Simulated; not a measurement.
HgPd (Potarite): convergence with k mesh

Crystal: HgPd (Potarite).

```
Hg Pd
1.0
     3.02600    0.00000    0.00000
     0.00000    3.02600    0.00000
     0.00000    0.00000    3.70200
Hg Pd
1 1
Direct
  0.00940 0.99761 0.00729
  0.51049 0.50795 0.49088
```

The cell isn't the ideal one: atoms moved at random, drawn with an rms of 0.05 Å.

- Program: an electronic-structure code
- Task: convergence study
- Functional: PBEsol
- Potentials or basis: built-in PAW
- Cutoff: 420 eV (not typed: the program's choice for these potentials)
- k mesh: 3 × 3 × 2
- Occupations: gaussian, width 0.05 eV
- Spin: no spin polarisation

These are the settings of the first run; the series varies k mesh, with any setting tied to it.

Hardware: 2 threads of Arm Neoverse V2, with other jobs on the host.

Task: The values tried are 3 × 3 × 2, 3 × 3 × 3, 4 × 4 × 4, 5 × 5 × 4, 6 × 6 × 5, 8 × 8 × 7, 10 × 10 × 8, 12 × 12 × 10, 14 × 14 × 12, loosest first. From which on does the largest force stay within 0.005 eV/Å of the tightest run that finished?

Result: From 10 × 10 × 8 on.

| k mesh | energy less the tightest run, at zero smearing (meV/atom) | pressure (GPa) | largest force (eV/Å) | SCF cycles | CPU time (s) | peak memory (GiB) |
| --- | --- | --- | --- | --- | --- | --- |
| 3 × 3 × 2 | -118.36 | -1.89 | 0.440 | 6 | 1.1 | 0.27 |
| 3 × 3 × 3 | -27.77 | 1.27 | 0.460 | 6 | 1.3 | 0.28 |
| 4 × 4 × 4 | 37.22 | -0.31 | 0.455 | 7 | 2.6 | 0.3 |
| 5 × 5 × 4 | -16.99 | 0.17 | 0.453 | 7 | 3.2 | 0.32 |
| 6 × 6 × 5 | 3.95 | 0.04 | 0.453 | 6 | 4.9 | 0.35 |
| 8 × 8 × 7 | 5.96 | 0.15 | 0.464 | 6 | 12 | 0.44 |
| 10 × 10 × 8 | -0.31 | 0.38 | 0.459 | 6 | 20 | 0.55 |
| 12 × 12 × 10 | -1.32 | 0.32 | 0.459 | 6 | 38 | 0.75 |
| 14 × 14 × 12 | 0.00 | 0.32 | 0.458 | 7 | 65 | 1 |

Against the tightest run, the pressure stays within 0.1 GPa from 10 × 10 × 8 on. Not settled before the last step: the energy (to 1 meV/atom). Meshes of other sizes hit other points, so gaps and Fermi surfaces needn't settle smoothly. The tightest run that finished is the yardstick and may itself not be fully converged.

Caveat, for the tightest run too: the PAW data sets come from PBE, with cores solved anew for the run's functional, which leaves a small shift of forces and pressure. The run has no spin-orbit coupling, so splittings on Hg are missing.
